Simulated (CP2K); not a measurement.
Here is a CP2K 2026.2 calculation.

Contents of zro2_charges.inp:

```
&GLOBAL
  PROJECT zro2_charges
  RUN_TYPE ENERGY_FORCE
  PRINT_LEVEL LOW
&END GLOBAL
&FORCE_EVAL
  METHOD QS
  STRESS_TENSOR ANALYTICAL
  &DFT
    BASIS_SET_FILE_NAME BASIS_MOLOPT_UZH
    POTENTIAL_FILE_NAME POTENTIAL_UZH
    &MGRID
      CUTOFF 850
      REL_CUTOFF 60
      NGRIDS 5
    &END MGRID
    &QS
      METHOD GPW
      EPS_DEFAULT 1.0E-9
    &END QS
    &KPOINTS
      SCHEME MONKHORST-PACK 4 4 4
      GAMMA_CENTERED T
      SYMMETRY T
      SYMMETRY_BACKEND SPGLIB
    &END KPOINTS
    &SCF
      SCF_GUESS ATOMIC
      EPS_SCF 1.0E-6
      MAX_SCF 100
      ADDED_MOS 42
      CHOLESKY OFF
      EPS_EIGVAL 1.0E-7
      &DIAGONALIZATION ON
        ALGORITHM STANDARD
      &END DIAGONALIZATION
      &MIXING ON
        METHOD BROYDEN_MIXING
        ALPHA 0.4
        BETA 1.5
        NBUFFER 8
      &END MIXING
      &SMEAR ON
        METHOD FERMI_DIRAC
        ELECTRONIC_TEMPERATURE [K] 580.226
      &END SMEAR
    &END SCF
    &XC
      &XC_FUNCTIONAL
        &GGA_X_OPTX
        &END GGA_X_OPTX
        &GGA_C_LYP
        &END GGA_C_LYP
      &END XC_FUNCTIONAL
    &END XC
    &PRINT
      &KPOINTS ON
      &END KPOINTS
      &MULLIKEN ON
      &END MULLIKEN
      &MO ON
        ENERGIES T
        OCCUPATION_NUMBERS T
        &EACH
          QS_SCF 0
        &END EACH
        ADD_LAST NUMERIC
      &END MO
      &LOWDIN ON
      &END LOWDIN
      &HIRSHFELD ON
        SHAPE_FUNCTION DENSITY
      &END HIRSHFELD
      &VORONOI ON
        VORONOI_RADII VDW
      &END VORONOI
      &E_DENSITY_CUBE ON
        STRIDE 2
      &END E_DENSITY_CUBE
      &V_HARTREE_CUBE ON
        STRIDE 2
      &END V_HARTREE_CUBE
      &ELF_CUBE ON
        STRIDE 2
      &END ELF_CUBE
    &END PRINT
  &END DFT
  &SUBSYS
    &CELL
      A 5.1487000000 0.0000000000 0.0000000000
      B 0.0000000000 5.2023000000 0.0000000000
      C -0.8477618041 0.0000000000 5.2551587544
      PERIODIC XYZ
    &END CELL
    &COORD
      SCALED
      Zr  0.2762000000 0.4603000000 0.7090000000
      Zr  0.7238000000 0.9603000000 0.7910000000
      Zr  0.7238000000 0.5397000000 0.2910000000
      Zr  0.2762000000 0.0397000000 0.2090000000
      O   0.0694000000 0.1685000000 0.8463000000
      O   0.9306000000 0.6685000000 0.6537000000
      O   0.9306000000 0.8315000000 0.1537000000
      O   0.0694000000 0.3315000000 0.3463000000
      O   0.4490000000 0.7441000000 0.9792000000
      O   0.5510000000 0.2441000000 0.5208000000
      O   0.5510000000 0.2559000000 0.0208000000
      O   0.4490000000 0.7559000000 0.4792000000
    &END COORD
    &KIND Zr
      BASIS_SET DZVP-MOLOPT-PBE-GTH-q12
      POTENTIAL GTH-PBE-q12
    &END KIND
    &KIND O
      BASIS_SET DZVP-MOLOPT-PBE-GTH-q6
      POTENTIAL GTH-PBE-q6
    &END KIND
    &PRINT
      &ATOMIC_COORDINATES ON
      &END ATOMIC_COORDINATES
      &CELL ON
      &END CELL
    &END PRINT
  &END SUBSYS
  &PRINT
    &FORCES ON
    &END FORCES
    &STRESS_TENSOR ON
    &END STRESS_TENSOR
  &END PRINT
&END FORCE_EVAL
```

Potentials or basis: POTENTIAL_UZH Zr GTH-PBE-q12, O GTH-PBE-q6; DZVP-MOLOPT-PBE-GTH basis.

Launch:

```bash
$ OMP_NUM_THREADS=1 cp2k.psmp -i zro2_charges.inp -o zro2_charges.out
```

**Question.** Estimate the Mulliken charges.

**Answer.** Zr +1.84; O -0.86, -0.99 e.

**Question.** Predict the Hirshfeld charges.

**Answer.** Zr +0.68; O -0.34, -0.33 e.

**Question.** Predict the pressure.

**Answer.** 6.2 GPa.

**Question.** Estimate the band gap on the k mesh.

**Answer.** 3.77 eV, indirect (least direct gap 3.84 eV).

**Question.** What does it give for the largest force?

**Answer.** 0.202 eV/Å.

Forces in eV/Å, atoms in the order of the input:
```
Zr  -0.114 -0.137  0.094
Zr   0.114 -0.137 -0.094
Zr   0.114  0.137 -0.094
Zr  -0.114  0.137  0.094
O   -0.076  0.023  0.004
O    0.076  0.023 -0.004
O    0.076 -0.023 -0.004
O   -0.076 -0.023  0.004
O    0.118 -0.039 -0.038
O   -0.118 -0.039  0.038
O   -0.118  0.039  0.038
O    0.118  0.039 -0.038
```

Caveat: the potentials were made for another functional, which shifts forces and pressure; the basis of atomic orbitals isn't converged, which shifts pressures, moduli and gaps.

**Experimental background.**

From “The Role of Oxygen Vacancies in Phase Transition and the Optical Absorption Properties within Nanocrystalline ZrO2”, 2024, pmc:11173411, for a bulk crystal of ZrO2: band gap 5.83 eV (direct).

Measured direct gap of ZrO2: 5.83 eV (direct; quoted in “The Role of Oxygen Vacancies in Phase Transition and the Optical Absorption Properties within Nanocrystalline ZrO2”, 2024, pmc:11173411). This calculation gives 3.84 eV (-1.99 eV). Spin-orbit coupling on Zr is left out. The value is that of OLYP in an atomic basis (POTENTIAL_UZH Zr GTH-PBE-q12, O GTH-PBE-q6; DZVP-MOLOPT-PBE-GTH basis), whose error adds to the functional's, on a finite k mesh, which can miss the band edges, without temperature or zero-point motion.

Timing: the CP2K run behind this (12 atoms in its input) took 3.2 min of wall time on one thread of Arm Neoverse V2. The host was shared with other jobs.
